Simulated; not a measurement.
# In2Se3: one candidate structure

Aim: relax In2Se3 from this start, structure listed in a database for this formula (P-1, No. 2), and see where it ends.

Program: an electronic-structure code. Level of theory: DFT r2SCAN, scalar-relativistic, plane waves, PAW. These are calculated values, not measurements.

1 further run of the same task is left out (it didn't finish).

### Step 1. The system as given

Symmetry: P-1, No. 2, triclinic system. The conventional cell has a = 3.975 Å, b = 3.976 Å, c = 9.864 Å, α = 89.81°, β = 89.90°, γ = 60.03°. Around In (site symmetry 1) lie 6 Se at 2.65 to 2.96 Å. Around Se (site symmetry -1) lie 6 In at 2.96 Å. Se (site symmetry 1) has 3 In at 2.65 Å as nearest neighbours.

Cell or atoms stand a little off a more symmetric structure (P-3m1 at a tolerance of 0.3 Å), so results at this geometry aren't those of that ideal crystal.

As a file:

```
In Se
1.0
     3.97541    0.00000    0.00000
     1.98610    3.44403    0.00000
     0.01644    0.02833    9.86408
In Se
2 3
Direct
  0.33315 0.33417 0.81037
  0.66685 0.66583 0.18963
  0.00000 0.00000 0.00000
  0.33344 0.33118 0.32365
  0.66656 0.66882 0.67635
```

### Step 2. Quick check of gap, pressure and forces

The input, input.yaml:

```yaml
crystal:
  lattice:
    - [3.9754087609, 0.0, 0.0]
    - [1.986098734, 3.4440312671, 0.0]
    - [0.0164400351, 0.028333768, 9.864078364]
  atoms:
    - { symbol: In, position: [0.33315194, 0.33416877, 0.8103707] }
    - { symbol: In, position: [0.66684806, 0.66583123, 0.1896293] }
    - { symbol: Se, position: [0.0, 0.0, 0.0] }
    - { symbol: Se, position: [0.3334388, 0.33118431, 0.32365472] }
    - { symbol: Se, position: [0.6665612, 0.66881569, 0.67634528] }
basis:
  ecutwfc: 500
kpoints:
  mp_grid: { grid: [6, 6, 2] }
hamiltonian:
  xc: r2scan
scf:
  occupations: { method: gaussian, width: 0.1 }
  lower_state_search: "off"
output:
  forces: true
  stress: true
  eigenvalues: true
```

Started as:

```sh
$ dft run input.yaml --threads 1 --pin off --max-ram 3072MiB --backend cpu --events-out ev --progress --plain --runs-dir out
```

Output, shortened:

```text
Warning: RAYON_NUM_THREADS=1 ignored (pool sized by the plan → 1); use --threads N
[...]
Pseudopotentials: kind: paw
Pseudopotential: In, paw, valence charge 13, recommended cutoff 500 eV (meta_gga), In.paw
Pseudopotential: Se, paw, valence charge 16, recommended cutoff 500 eV (meta_gga), Se.paw
Functional definition: r2SCAN
[...]
Crystal: 5 atoms, lattice volume = 135.053 Å³
Basis set: ecut = 500 eV, 3431 PW (Γ), exchange–correlation on 120×120×288 points (64 copies of the dense FFT grid, shifted against one another)
Bands: 45, of which v1, the nominal top of the filled ones, is band 37 counted from 1 (36 counted from 0)
Symmetry: 2 space group operations
Space group: P-1 (ITA 2), of the structure as read, at distance tolerance 5.1e-5 Å
k-points: 40 of 72
[...]
SCF iter   1: F=-27661.232689 eV  HF=-27661.267260 eV  |F-HF|=3.46e-2  |Δ(HF+E_count)|=         —  Δρ=7.19e-3  dr2=1.00e-1  dr2_τ=1.65e-2  ethr=1.77e-3  ⟨swp⟩=6.3  Hψ=7260  notcnv=0  defer=31
[...]
SCF iter   7: F=-27661.280620 eV  HF=-27661.280620 eV  |F-HF|=6.81e-8  |Δ(HF+E_count)|=   8.84e-7  Δρ=7.44e-6  dr2=7.03e-8  dr2_τ=1.65e-9  ethr=1.35e-10  ⟨swp⟩=6.7  Hψ=7922  notcnv=0
[...]
SCF converged after 7 iterations
Free energy (F): -27661.280620 eV
[...]
E sigma→0 (E₀):  -27661.280615 eV
Entropy (-TS):   -0.000010 eV (-0.002 meV/atom)
Fermi energy:    7.073210 eV
[...]
--- Forces (eV/Å), atoms counted from 1 ---
  atom   1  In     0.00261099     0.00331891     0.02241288
  atom   2  In    -0.00261099    -0.00331891    -0.02241288
  atom   3  Se     0.00000000     0.00000000     0.00000000
  atom   4  Se     0.00166845     0.00239457     0.00229153
  atom   5  Se    -0.00166845    -0.00239457    -0.00229153
[...]
--- Stress (GPa, compression-positive) ---
       -0.023221       0.005117      -0.004310
        0.005117      -0.019084      -0.007935
       -0.004310      -0.007934      -0.046814
  P = ⅓ Tr σ = -0.0297 GPa (-0.297 kbar)
--- Band table (eV; the first three rows and the last of 40) ---
[...]
```

Run time: 40 s. Hardware: 1 thread of Arm Neoverse V2, shared host; peak memory 0.77 GiB.

The probe gives pressure 0.0 GPa, largest force 0.02 eV/Å, gap on this mesh 0.51 eV. The gap decides the next run's mesh: 10×10×4 points and a smearing of 0.02 eV.

### Step 3. The relaxation

Edit input.yaml of step 2 so:

```diff
@@ -14,3 +14,3 @@
 kpoints:
-  mp_grid: { grid: [6, 6, 2] }
+  mp_grid: { grid: [10, 10, 4] }
 hamiltonian:
@@ -18,4 +18,3 @@
 scf:
-  occupations: { method: gaussian, width: 0.1 }
-  lower_state_search: "off"
+  occupations: { method: gaussian, width: 0.02 }
 output:
@@ -24 +23,6 @@
   eigenvalues: true
+relax:
+  adjacent_minimum: "off"
+  f_tol: 0.01
+  max_steps: 80
+  cell: { stress_tol: 0.05 }
```

Started as:

```sh
$ dft run input.yaml --threads 1 --pin off --max-ram 3072MiB --backend cpu --events-out ev --progress --plain --runs-dir out
```

Output, shortened:

```text
Warning: RAYON_NUM_THREADS=1 ignored (pool sized by the plan → 1); use --threads N
[...]
[... 4 set-up lines as earlier in the session ...]
[...]
Crystal: 5 atoms, lattice volume = 135.053 Å³
Basis set: ecut = 500 eV, 3431 PW (Γ), exchange–correlation on 120×120×288 points (64 copies of the dense FFT grid, shifted against one another)
Bands: 45, of which v1, the nominal top of the filled ones, is band 37 counted from 1 (36 counted from 0)
[... 2 set-up lines as earlier in the session ...]
k-points: 204 of 400
[...]
        0.003396       0.000399      -0.008479
       -0.006631      -0.008478      -0.010484
  P = ⅓ Tr σ = -0.0012 GPa (-0.012 kbar)
--- Band table (eV; the first three rows and the last of 204) ---
[...]
--- Relaxed structure (3 steps of the walk, 2 accepted, 1 SCFs on fresh bases) ---
  F+E_penalty+E_count = -27661.29405107 eV   max|allowed force component| = 2.915e-3 eV/Å   (the final SCF, on the basis selected at the relaxed cell)
  cell:  # Å, volume = 134.9146 Å³
    - [3.972832890565942, 0.0003398631717861042, -0.0005068676235818169]
    - [1.9851062741910719, 3.4419064435907645, -0.0011316871792131761]
    - [0.015174127603109034, 0.02580029678672921, 9.86689492481469]
  atoms:
    - { symbol: In, position: [0.33320590123688704, 0.3341390524263793, 0.8106064610548143] }
    - { symbol: In, position: [0.6667940987631128, 0.6658609475736207, 0.18939353894518582] }
    - { symbol: Se, position: [0.0, 0.0, 0.0] }
    - { symbol: Se, position: [0.3334184066967578, 0.33150460938866455, 0.3236575860963824] }
    - { symbol: Se, position: [0.6665815933032423, 0.6684953906113353, 0.6763424139036175] }
```

Wall time 13 min (1 thread of Arm Neoverse V2, shared host); peak memory 1.4 GiB.

Step by step:

```csv
step,E - E(step 1) (eV/cell),largest force component (eV/Å),pressure (GPa),volume (Å³)
1,0.0000,0.0193,-0.06,135.05
2,0.0000,0.0272,0.05,134.83
3,-0.0001,0.0029,0.00,134.91
4,-0.0001,0.0029,0.00,134.91
```

Step 1 is the start. Step 4 repeats the geometry before it on a plane-wave basis chosen anew for that cell, so its energy need not be comparable with the rows above. Step 2 was tried and not accepted.

|  | before | after | change |
| --- | --- | --- | --- |
| a (Å) | 3.975 | 3.973 | -0.1 % |
| b (Å) | 3.976 | 3.973 | -0.1 % |
| c (Å) | 9.864 | 9.867 | 0.0 % |
| α (°) | 89.81 | 89.84 | 0.0 % |
| β (°) | 89.90 | 89.92 | 0.0 % |
| volume (Å³/atom) | 27.01 | 26.98 | -0.1 % |
| shortest distance (Å) | 2.649 | 2.649 | 0.0 % |
| space group (0.01 Å) | P-1 | P-1 | same |

The run keeps the 2 symmetry operations of the start, so it could not have lowered the symmetry.

### Step 4. Results

Formation energies count from the elements, computed with the same settings in runs not shown here.

```
                          quantity                                                                      value
                              cell  a = 3.973 Å, b = 3.973 Å, c = 9.867 Å, α = 89.84°, β = 89.92°, γ = 60.02°
                       space group                                                                P-1 (No. 2)
                            volume                                                              26.98 Å³/atom
                   gap on the mesh                                                                    0.54 eV
formation energy from the elements                                                             -0.655 eV/atom
```

In words: The space group stayed P-1, and from the first guess the volume went from 27.01 to 26.98 Å³/atom. With -0.66 eV/atom it lies under the elements, which doesn't yet make it stable against other compounds of them.

These are semilocal Kohn-Sham gaps, which aren't the measured quantity. Such gaps usually fall short of the measured ones. Spin-orbit coupling is left out, though the cell holds In; it can move the gap.
